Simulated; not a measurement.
# ZnSnO3 (R3c): reference runs

How does ZnSnO3 come out in PBE? The cell is run as given.

All numbers are computed with an electronic-structure code; they aren't measurements. Logs are shortened: lines on timing, memory, paths and dates and some standing lists are left out, and cuts for length are marked.

### Step 1. Starting point

It takes space group R3c (No. 161, trigonal). Conventional cell: a = 5.351 Å, b = 5.351 Å, c = 14.224 Å, α = 90.00°, β = 90.00°, γ = 120.00°. Around Sn (site symmetry 3) lie 6 O at 2.07 to 2.13 Å. Zn (site symmetry 3) is surrounded by 3 O at 2.03 Å. O (site symmetry 1) has 1 Zn at 2.03 Å and 2 Sn at 2.07 to 2.13 Å as nearest neighbours.

The cell comes from a database or a generator and needn't be the stable form of this composition.

### Step 2. Single point, PBE

input.yaml reads:

```yaml
crystal:
  lattice:
    - [2.6754450381, 1.5446689129, 4.7414820938]
    - [-2.6754450381, 1.5446689129, 4.7414820938]
    - [0.0, -3.0893378259, 4.7414820938]
  atoms:
    - { symbol: Sn, position: [0.501844, 0.501844, 0.501844] }
    - { symbol: Sn, position: [0.001844, 0.001844, 0.001844] }
    - { symbol: Zn, position: [0.784072, 0.784072, 0.784072] }
    - { symbol: Zn, position: [0.284072, 0.284072, 0.284072] }
    - { symbol: O, position: [0.392769, 0.107106, 0.712808] }
    - { symbol: O, position: [0.712808, 0.392769, 0.107106] }
    - { symbol: O, position: [0.107106, 0.712808, 0.392769] }
    - { symbol: O, position: [0.212808, 0.607106, 0.892769] }
    - { symbol: O, position: [0.607106, 0.892769, 0.212808] }
    - { symbol: O, position: [0.892769, 0.212808, 0.607106] }
kpoints:
  mp_grid: { grid: [6, 6, 6] }
scf:
  occupations: { method: fermi_dirac, width: 0.05 }
hamiltonian:
  xc: pbe
  pseudopotentials: { kind: all_electron, lapw: { basis_error: 0.001 } }
output:
  forces: true
  stress: true
  eigenvalues: true
  populations: true
```

Potentials or basis: all-electron LAPW, scalar-relativistic.

Launch:

```sh
dft run input.yaml --threads 8 --pin off --max-ram 24576MiB --backend cpu --events-out ev --progress --plain --runs-dir out
```

Standard output:

```text
Warning: RAYON_NUM_THREADS=8 ignored (pool sized by the plan → 8); use --threads N
Sn: projections on atomic orbitals take those of the free atom 1s2 2s2 2p6 3s2 3p6 3d10 4s2 4p6 4d10 5s2 5p2, of charge +0.00 (hamiltonian.pseudopotentials.projection_atoms)
Zn: projections on atomic orbitals take those of the free atom 1s2 2s2 2p6 3s2 3p6 3d10 4s2, of charge +0.00 (hamiltonian.pseudopotentials.projection_atoms)
O: projections on atomic orbitals take those of the free atom 1s2 2s2 2p4, of charge +0.00 (hamiltonian.pseudopotentials.projection_atoms)
LAPW: plane waves up to 10.316 Å⁻¹, error target 1.0e-3 eV per atom; small_component_spin mean_spin; O in spheres of 0.911 Å, 8 of its electrons in bands, Dirac shells []; Zn in spheres of 1.114 Å, 20 of its electrons in bands, Dirac shells []; Sn in spheres of 1.155 Å, 32 of its electrons in bands, Dirac shells [] (how accurate: hamiltonian.pseudopotentials.lapw.basis_error, Limitations)
Engine: dft, x86_64-unknown-linux-gnu
Pseudopotentials: kind: all_electron
Pseudopotential: Sn, LAPW, valence charge 32, lapw/all_electron/scalar/gaussian/Sn, Koelling and Harmon's equation, gaussian nucleus
Pseudopotential: Zn, LAPW, valence charge 20, lapw/all_electron/scalar/gaussian/Zn, Koelling and Harmon's equation, gaussian nucleus
Pseudopotential: O, LAPW, valence charge 8, lapw/all_electron/scalar/gaussian/O, Koelling and Harmon's equation, gaussian nucleus
Functional definition: PBE
  parameter kappa = 0.804
  parameter beta = 0.06672455060314922
  exchange = pbe_x(kappa = kappa, mu = beta*pi^2/3)
  correlation = pbe_c(beta = beta)
Crystal: 10 atoms, lattice volume = 117.570 Å³
Basis set: ecut = 405.42581833479926 eV, 2175 PW (Γ), FFT grids on a1−a3, a2−a3, a3, exchange–correlation at level 2
Bands: 92, of which v1, the nominal top of the filled ones, is band 76 counted from 1 (75 counted from 0)
Symmetry: 6 space group operations
Space group: R3c (ITA 161), of the structure as read, at distance tolerance 4.9e-5 Å
k-points: 32 of 216 (time reversal used)
Non-local potential: Sn, projectors of the file, none
Non-local potential: Zn, projectors of the file, none
Non-local potential: O, projectors of the file, none
Initial density: superposition of atomic densities (chi_scale 0.1, normalization cell, long waves kept (reshape's long-wave potential 0.01 eV rms))
Initial wavefunctions: plane waves of lowest kinetic energy (no species holds an atomic orbital)
Functional: x = pbe(κ = 0.804, μ = 0.2195149727645171), c = pbe(β = 0.06672455060314922)
iter 1 solved again at ethr=1.28e-2 eV; its pass at ethr=1.00e-1 eV (dr2=1.95e1 eV) is discarded
SCF iter   1: F=—  HF=-446224.494287 eV  |F-HF|=—  |Δ(HF+E_count)|=         —  Δρ=1.19e-1  dr2=1.95e1  ethr=1.28e-2  ⟨swp⟩=2.0  Hψ=18008  notcnv=0
preconditioner: auto → Resta (q_TF=auto, 2.848 Å⁻¹)  ε∞=4.2  [insulator: Δε(μ)=1.697 eV  Ē_g=17.989 eV  σ=0.050 eV  W_gap=1.00  n_scr=52 (ndim 8)  ℏωp=32.1 eV  f_vac=0.036  D(μ)=0.00/eV (n_scr^D=0)  ε∞_Penn≈4.2]
iter 2 solved again at ethr=3.15e-4 eV; its pass at ethr=1.28e-2 eV (dr2=4.79e-1 eV) is discarded
SCF iter   2: F=—  HF=-446215.855701 eV  |F-HF|=—  |Δ(HF+E_count)|=    8.64e0  Δρ=2.34e-2  dr2=4.77e-1  ethr=3.15e-4  ⟨swp⟩=2.0  Hψ=15058  notcnv=0
SCF iter   3: F=—  HF=-446215.480130 eV  |F-HF|=—  |Δ(HF+E_count)|=   3.76e-1  Δρ=2.67e-2  dr2=1.10e0  ethr=3.14e-4  ⟨swp⟩=3.0  Hψ=9277  notcnv=0
SCF iter   4: F=—  HF=-446215.584490 eV  |F-HF|=—  |Δ(HF+E_count)|=         —  Δρ=6.31e-3  dr2=5.13e-2  ethr=3.14e-4  ⟨swp⟩=3.0  Hψ=9083  notcnv=0
the basis was enlarged: its passes take 941.2 KiB over the memory plan, 8 of 8 planned eigensolver slots
SCF iter   5: F=—  HF=-446215.341182 eV  |F-HF|=—  |Δ(HF+E_count)|=   2.43e-1  Δρ=2.60e-3  dr2=3.22e-3  ethr=3.38e-5  ⟨swp⟩=3.0  Hψ=9307  notcnv=0
SCF iter   6: F=—  HF=-446215.344051 eV  |F-HF|=—  |Δ(HF+E_count)|=   2.87e-3  Δρ=8.35e-4  dr2=1.10e-3  ethr=2.12e-6  ⟨swp⟩=3.0  Hψ=9483  notcnv=0
SCF iter   7: F=—  HF=-446215.343262 eV  |F-HF|=—  |Δ(HF+E_count)|=   7.89e-4  Δρ=4.29e-4  dr2=2.97e-4  ethr=7.27e-7  ⟨swp⟩=2.0  Hψ=8418  notcnv=0
SCF iter   8: F=—  HF=-446215.343368 eV  |F-HF|=—  |Δ(HF+E_count)|=   1.06e-4  Δρ=1.28e-4  dr2=2.40e-5  ethr=1.96e-7  ⟨swp⟩=3.0  Hψ=8552  notcnv=0
SCF iter   9: F=—  HF=-446215.343414 eV  |F-HF|=—  |Δ(HF+E_count)|=   4.59e-5  Δρ=2.03e-5  dr2=7.93e-7  ethr=1.58e-8  ⟨swp⟩=3.0  Hψ=9412  notcnv=0
SCF iter  10: F=—  HF=-446215.343415 eV  |F-HF|=—  |Δ(HF+E_count)|=   8.60e-7  Δρ=8.22e-6  dr2=1.17e-7  ethr=5.22e-10  ⟨swp⟩=3.0  Hψ=9147  notcnv=0
SCF iter  11: F=—  HF=-446215.343415 eV  |F-HF|=—  |Δ(HF+E_count)|=   2.98e-8  Δρ=6.24e-6  dr2=5.11e-8  ethr=7.67e-11  ⟨swp⟩=3.0  Hψ=9068  notcnv=0
SCF iter  12: F=-446215.343415 eV  HF=-446215.343415 eV  |F-HF|=1.69e-9  |Δ(HF+E_count)|=   2.39e-8  Δρ=1.39e-6  dr2=3.59e-9  ethr=3.36e-11  ⟨swp⟩=3.0  Hψ=8685  notcnv=0
SCF 1 converged in 12 iterations: F = -446215.343415 eV  dr2 = 3.59e-9
SCF converged after 12 iterations
Free energy (F): -446215.343415 eV
Harris-Foulkes:  -446215.343415 eV  (|F-HF|=1.69e-9)
Internal energy: -446215.343414 eV  (E = F + TS)
E sigma→0 (E₀):  -446215.343414 eV
Entropy (-TS):   -0.000001 eV (-0.000 meV/atom)
Fermi energy:    11.323512 eV
--- Per-component energies (eV) ---
  E_band       = -17471.990617
  E_kinetic    = 465374.200317
  E_xc         = -14299.135038
  E_electrostatic = -897290.408693  (all electrons and nuclei)
  E_smearing   = -0.000001  (= −TS)
  E_closure    = 0.000000  (closes the sum)
  E_atoms      = -446160.471522  (free atoms, spherical and without spin; not in F)
  Σ components = -446215.343415   (vs F -446215.343415, Δ=0.00e0)
  Basis errors (estimates in eV, not in F): energy 4.6e-4 per atom: plane waves 4.1e-4 (2.5e-4 summed), levels above the bands 1.9e-112, relativity 7.6e-8, radial functions 4.6e-5, core shells 2.5e-7; eigenvalues (radial functions only) 6.9e-6; not estimated: angular momenta, meshes, grids; target (lapw.basis_error) 1.0e-3; muffin-tin radii O 0.911 Å, Zn 1.114 Å, Sn 1.155 Å
--- Forces (eV/Å), atoms counted from 1 ---
  atom   1  Sn     0.00000000    -0.00000000     0.00780722
  atom   2  Sn    -0.00000000    -0.00000000     0.00780722
  atom   3  Zn     0.00000000     0.00000000    -0.03714240
  atom   4  Zn    -0.00000000     0.00000000    -0.03714240
  atom   5  O      0.03338204    -0.00921617     0.00978273
  atom   6  O     -0.00870959     0.03351777     0.00978273
  atom   7  O     -0.02467245    -0.02430161     0.00978273
  atom   8  O      0.02467245    -0.02430161     0.00978273
  atom   9  O     -0.03338204    -0.00921617     0.00978273
  atom  10  O      0.00870959     0.03351777     0.00978273
  max |Σ_I F_I| component: 2.60e-5 eV/Å
--- Stress (GPa, compression-positive) ---
       -0.935739      -0.000000      -0.000000
       -0.000000      -0.935739      -0.000000
       -0.000000      -0.000000      -0.553889
  P = ⅓ Tr σ = -0.8085 GPa (-8.085 kbar)
--- Band table (eV; the first three rows and the last of 32) ---
  k-point 0: bands = ["-493.5679", "-493.5679", "-493.5679", "-493.5679", "-493.5679", "-493.5679", "-456.1237", "-456.1237", "-456.1212", "-456.1212", "-456.1212", "-456.1212", "-456.1127", "-456.1127", "-456.1127", "-456.1127", "-117.1242", "-117.1242", "-112.3216", "-112.3216", "-72.9391", "-72.9389", "-72.9358", "-72.9358", "-72.9356", "-72.9356", "-66.5597", "-66.5596", "-66.4891", "-66.4891", "-66.4890", "-66.4890", "-9.9130", "-9.9130", "-9.3679", "-9.3679", "-9.2785", "-9.2504", "-9.2504", "-9.2084", "-9.1882", "-9.1882", "-7.5852", "-5.9746", "-5.9551", "-5.9551", "-4.7347", "-4.7347", "2.6683", "5.2863", "5.2863", "5.9358", "5.9358", "5.9950", "6.0540", "6.4860", "6.4860", "6.5484", "6.5484", "6.5883", "6.7787", "6.8422", "6.8422", "7.4217", "7.7632", "7.9202", "7.9202", "9.5681", "9.5681", "9.9470", "9.9470", "10.1936", "10.2082", "10.2082", "10.7043", "10.7043", "11.7843", "16.2616", "16.6793", "18.0617", "18.9185", "18.9185", "19.3344", "20.2683", "21.3455", "21.4015", "21.4015", "21.7055", "21.7055", "22.9036", "23.2820", "23.2820"]
  k-point 1: bands = ["-493.5679", "-493.5679", "-493.5679", "-493.5679", "-493.5679", "-493.5679", "-456.1237", "-456.1237", "-456.1212", "-456.1212", "-456.1212", "-456.1212", "-456.1127", "-456.1127", "-456.1127", "-456.1127", "-117.1242", "-117.1242", "-112.3216", "-112.3216", "-72.9391", "-72.9389", "-72.9357", "-72.9357", "-72.9356", "-72.9356", "-66.5597", "-66.5596", "-66.4891", "-66.4891", "-66.4890", "-66.4890", "-9.8845", "-9.8839", "-9.4195", "-9.4141", "-9.2661", "-9.2466", "-9.2443", "-9.2112", "-9.1937", "-9.1927", "-7.4853", "-6.0740", "-5.8856", "-5.8806", "-4.8413", "-4.8139", "2.8135", "4.9788", "5.3807", "5.9234", "5.9267", "5.9886", "6.0446", "6.2919", "6.3398", "6.5182", "6.6017", "6.6122", "6.7977", "7.0275", "7.1148", "7.6457", "7.8240", "8.1952", "8.3645", "8.9531", "9.4208", "9.5118", "9.8511", "9.9971", "10.1934", "10.3076", "10.5634", "10.6605", "12.6238", "16.4474", "16.5420", "17.7095", "18.5804", "19.1491", "19.7632", "20.0890", "21.1544", "21.2483", "21.4067", "21.9121", "22.0295", "22.6944", "23.3353", "23.4561"]
  k-point 2: bands = ["-493.5679", "-493.5679", "-493.5679", "-493.5679", "-493.5679", "-493.5679", "-456.1237", "-456.1237", "-456.1212", "-456.1212", "-456.1212", "-456.1212", "-456.1127", "-456.1127", "-456.1127", "-456.1127", "-117.1242", "-117.1242", "-112.3216", "-112.3216", "-72.9391", "-72.9390", "-72.9357", "-72.9357", "-72.9356", "-72.9356", "-66.5597", "-66.5596", "-66.4890", "-66.4890", "-66.4890", "-66.4890", "-9.8014", "-9.8008", "-9.5372", "-9.5310", "-9.2493", "-9.2362", "-9.2329", "-9.2192", "-9.2058", "-9.2031", "-7.2030", "-6.3821", "-5.6943", "-5.6485", "-5.1034", "-5.0314", "3.2149", "4.3788", "5.6456", "5.8115", "5.8328", "5.9782", "6.0829", "6.3269", "6.3528", "6.4964", "6.6261", "6.6631", "6.8455", "7.0369", "7.4333", "7.8654", "8.0088", "8.4208", "8.6977", "8.7962", "9.0810", "9.2183", "9.6664", "9.7132", "10.1002", "10.1999", "10.4602", "10.5646", "13.8941", "15.9596", "16.4856", "17.5787", "18.4178", "19.1319", "19.9137", "20.3845", "21.0212", "21.0347", "21.2449", "21.8562", "22.4190", "22.6039", "23.2470", "24.0460"]
  k-point 31: bands = ["-493.5679", "-493.5679", "-493.5679", "-493.5679", "-493.5679", "-493.5679", "-456.1237", "-456.1237", "-456.1212", "-456.1212", "-456.1212", "-456.1212", "-456.1127", "-456.1127", "-456.1127", "-456.1127", "-117.1242", "-117.1242", "-112.3216", "-112.3216", "-72.9390", "-72.9390", "-72.9357", "-72.9357", "-72.9357", "-72.9357", "-66.5596", "-66.5596", "-66.4890", "-66.4890", "-66.4890", "-66.4890", "-9.6693", "-9.6693", "-9.6693", "-9.6693", "-9.2477", "-9.2477", "-9.2180", "-9.2180", "-9.2180", "-9.2180", "-6.8630", "-6.8630", "-5.3465", "-5.3465", "-5.3465", "-5.3465", "4.2159", "4.2159", "5.9138", "5.9138", "5.9138", "5.9138", "6.1064", "6.1064", "6.3572", "6.3572", "6.3572", "6.3572", "7.5451", "7.5451", "7.5451", "7.5451", "7.5846", "7.5846", "8.4027", "8.4027", "9.2791", "9.2791", "9.2791", "9.2791", "10.4441", "10.4441", "10.4441", "10.4441", "14.8126", "14.8126", "17.6194", "17.6194", "19.1316", "19.1316", "20.3864", "20.3864", "20.3864", "20.3864", "22.3309", "22.3309", "22.5866", "22.5866", "22.5866", "22.5866"]
--- Löwdin populations: 10 sites ---
  site symbol       q [e]
     0     Sn     48.4661
     1     Sn     48.4661
     2     Zn     28.5286
     3     Zn     28.5286
     4      O      8.9074
     5      O      8.9074
     6      O      8.9074
     7      O      8.9074
     8      O      8.9074
     9      O      8.9074
  spilling = 0.002723 (of n_electrons = 208.000000)
```

Wall time 46 s (8 threads of AMD EPYC 7R13 (Zen 3), shared host); peak memory 2.1 GiB.

Results:

```yaml
Free_energy: -446215.3434 eV
Pressure: -0.8 GPa
Largest_force: 0.037 eV/Å
Band_gap_on_the_k_mesh: 1.08 eV, direct
Loewdin_charges: Sn +1.53; Zn +1.47; O -0.91 e
```

Forces in eV/Å, atoms in the order of the input:
```
Sn   0.000  0.000  0.008
Sn   0.000  0.000  0.008
Zn   0.000  0.000 -0.037
Zn   0.000  0.000 -0.037
O    0.033 -0.009  0.010
O   -0.009  0.034  0.010
O   -0.025 -0.024  0.010
O    0.025 -0.024  0.010
O   -0.033 -0.009  0.010
O    0.009  0.034  0.010
```

Levels at points of the mesh, in eV from the valence-band top:
| k point | band 73 | band 74 | band 75 | band 76 | band 77 | band 78 | band 79 | band 80 |
| --- | --- | --- | --- | --- | --- | --- | --- | --- |
| (0.00, 0.00, 0.00) | -0.50 | -0.50 | 0.00 | 0.00 | 1.08 | 5.56 | 5.98 | 7.36 |
| (0.00, 0.00, -0.50) | -0.70 | -0.70 | -0.22 | -0.22 | 4.29 | 4.29 | 6.18 | 6.18 |
| (0.00, -0.50, -0.50) | -0.83 | -0.65 | -0.22 | -0.15 | 4.39 | 5.61 | 5.99 | 7.20 |
| (-0.50, -0.50, -0.50) | -0.26 | -0.26 | -0.26 | -0.26 | 4.11 | 4.11 | 6.92 | 6.92 |

Caveat: the atomic charges don't sum to the cell's charge; spin-orbit coupling is left out, which moves the levels of the heavy elements.

### Step 3. Equation of state, PBE

Potentials or basis: all-electron LAPW, scalar-relativistic.

No new run: the results of the series are fitted here.

Results:

| Property | Result |
| --- | --- |
| Equilibrium volume | 11.70 Å³/atom |
| Bulk modulus at fixed shape and positions | 170 GPa |
| Pressure derivative of the bulk modulus | 4.8 |

Energy against volume, from the lowest point:
| volume (Å³/atom) | energy (meV/atom) |
| --- | --- |
| 11.052 | 21.18 |
| 11.287 | 8.19 |
| 11.522 | 1.35 |
| 11.757 | 0.00 |
| 11.992 | 3.54 |
| 12.227 | 11.42 |
| 12.462 | 23.18 |

Caveat: the cell was scaled at fixed shape and fractional positions, which overstates the stiffness of a crystal with free parameters, most of all of layers and chains.
